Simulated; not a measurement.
## RbAu: work and stress of cleavage

The calculation used an electronic-structure code, DFT PBEsol, scalar-relativistic, plane waves, PAW. The runs took a 420 eV cutoff, a Γ-centred 8×8×3 mesh and Gaussian smearing (0.03 eV). Spin–orbit coupling is left out, which matters for the heavy elements here. No spin polarisation. Energies are free energies at this smearing, counted from the undisturbed cell; pressure is positive in compression.

The undisturbed cell (as given, not relaxed at this level; it stands at -0.8 GPa):

```
Rb Au
1.0
     0.00000   -4.09800    0.00000
     0.00000    0.00000   -4.09800
    12.29400    0.00000    0.00000
Rb Au
3 3
Direct
  0.50000 0.50000 0.08332
  0.50000 0.50000 0.41665
  0.50000 0.50000 0.74998
  0.00000 0.00000 0.91665
  0.00000 0.00000 0.24998
  0.00000 0.00000 0.58332
```

The cut lies on the cell's a–b face, a (1 0 0) plane (indices in the standard cell, whose axes needn't be the Cartesian ones shown) of area 16.79 Å², between layers 2.05 Å apart. Vector c is lengthened by d along the normal with the atoms' Cartesian places fixed: one unrelaxed cut a cell. The traction is positive where the two halves pull on each other.

```
d (Å) energy (J/m²) traction (GPa)
-0.30           0.02           -1.86
 0.00           0.00            0.78
 0.25           0.04            2.59
 0.50           0.13            3.94
 1.00           0.36            5.25
 2.00           0.86            4.23
 3.00           1.18            2.43
 6.00           1.49            0.36
```

Task: What are the work of separation and the cleavage stress, and do they fit the universal binding curve?

Result: The energy levels off near W ≈ 1.49 J/m² (the traction is down to 0.36 GPa), the energy of the two unrelaxed faces, 0.75 J/m² each on average. The largest sampled traction is 5.25 GPa at d = 1.00 Å, and a parabola through it and its two neighbours peaks at σ_max ≈ 5.45 GPa, d ≈ 1.29 Å. The curve E = W[1 − (1 + d/ℓ)exp(−d/ℓ)] peaks in traction at d = ℓ with σ_max = W/(eℓ); with 1 J/m² per Å = 10 GPa this W and σ_max give ℓ = 1.01 Å. A parabola through that curve at the same three d peaks at 1.18 Å, against 1.29 Å here, a fair fit. The cut parts unlike faces (Au and Rb); in an ionic crystal that makes them polar, and the energy then depends on the thickness of the slab. The opened faces are metallic here, and spin polarisation, left out, could lower W. Real crystals break at far lower stress, because cracks concentrate it, and on the plane of lowest W, which needn't be this one.

The cut is rigid; relaxing the faces lowers these energies and usually the stresses.

The gap closes along the scan, which can put kinks into the curve.

Timing: 8 of the runs behind this (PBEsol single point; inputs of 6 atoms) took 17 to 48 s of wall time each (median 25 s), on 2 threads (processor not recorded). Launch command: `dft run input.yaml --threads 2 --pin off --max-ram 2560MiB --backend cpu --events-out ev --progress --plain --runs-dir out`. The program was a development build.
